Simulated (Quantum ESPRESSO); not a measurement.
Li3ClO: equation of state with LDA

The system is Li3ClO.

```xyz
5
Lattice="3.9083 0.0000 0.0000 0.0000 3.9083 0.0000 0.0000 0.0000 3.9083" Properties=species:S:1:pos:R:3 pbc="T T T"
Cl    0.0000    0.0000    0.0000
O     1.9542    1.9542    1.9542
Li    1.9542    1.9542    0.0000
Li    1.9542    0.0000    1.9542
Li    0.0000    1.9542    1.9542
```

The cell comes from a database or a generator and needn't be the stable form of this composition.

```yaml
Program: Quantum ESPRESSO 7.5
Task: equation of state
Functional: LDA
Potentials_or_basis: GBRV 1.5 LDA
Cutoff: 612 eV
Density_cutoff: 4898 eV
k_mesh: 7 × 7 × 7
Occupations: fermi-dirac, width 0.05 eV
Spin: no spin polarisation
Form_of_the_LDA_correlation: PZ81
Mixing_beta: 0.5
Most_SCF_iterations: 120
SCF_threshold: 1e-09 Ry
```

| Quantity | Value |
| --- | --- |
| Equilibrium volume | 10.75 Å³/atom (rough: see the caveat) |
| Bulk modulus | 63 GPa (rough) |

Energy against volume, from the lowest point:
| volume (Å³/atom) | energy (meV/atom) |
| --- | --- |
| 11.224 | 0.00 |
| 11.462 | 4.51 |
| 11.701 | 10.49 |
| 11.940 | 17.83 |
| 12.179 | 26.36 |
| 12.418 | 35.97 |
| 12.656 | 46.52 |

All runs of the series together: 90 s on 2 threads of Intel(R) Xeon(R) Platinum 8488C (Sapphire Rapids), with other jobs on the host.

Caveat: the minimum lies near or beyond the end of the volumes run.
